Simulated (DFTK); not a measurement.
ScAl under changes of volume

One of the cells (19.142 Å³/atom); the others are scaled copies at fixed shape and fractional positions:

```
CELL_PARAMETERS angstrom
3.37035 0.00000 0.00000
0.00000 3.37035 0.00000
0.00000 0.00000 3.37035
ATOMIC_POSITIONS crystal
Sc 0.50000 0.50000 0.50000
Al 0.00000 0.00000 0.00000
```

The cell comes from a database or a generator and needn't be the stable form of this composition.

* Program: DFTK 0.8.2
* Functional: PBE
* Potentials or basis: dojo.nc.sr.pbe.v0_4_1.standard.upf (PBE)
* Cutoff: 1061 eV
* k mesh: 8 × 8 × 8
* Occupations: fermi-dirac, width 0.05 eV
* Spin: no spin polarisation

| volume (Å³/atom) | energy over the lowest point (meV/atom) | pressure (GPa) |
| --- | --- | --- |
| 17.994 | 22.29 | 6.0 |
| 18.377 | 10.38 | 4.0 |
| 18.759 | ? | ? |
| 19.142 | 0.00 | 0.5 |
| 19.525 | 0.71 | -1.0 |
| 19.908 | 4.83 | -2.4 |
| 20.291 | 12.05 | -3.6 |

**Question.** What does the run at 18.759 Å³/atom give?

**Answer.** Energy over the lowest point 3.09 meV/atom; pressure 2.2 GPa.

Worked out: A Birch-Murnaghan fit of order 3 (a polynomial in V^(-2/3)) to the other rows has its minimum at 19.26 Å³/atom with B0 = V·E''(V) = 77 GPa and B' = 4.1. It gives 3.11 meV/atom at 18.759 Å³/atom, against the run's 3.09, and -dE/dV = 2.1 GPa, against 2.2.

Energies are extrapolated to zero smearing.

Time and hardware: 7 timed runs behind this (PBE single point; inputs of 2 atoms) took 27 to 32 s of wall time each (median 29 s), on one thread of Intel Xeon Platinum 8488C (Sapphire Rapids). Launch command: `julia --threads=1 run.jl`. The hosts were shared, so the times are rough.
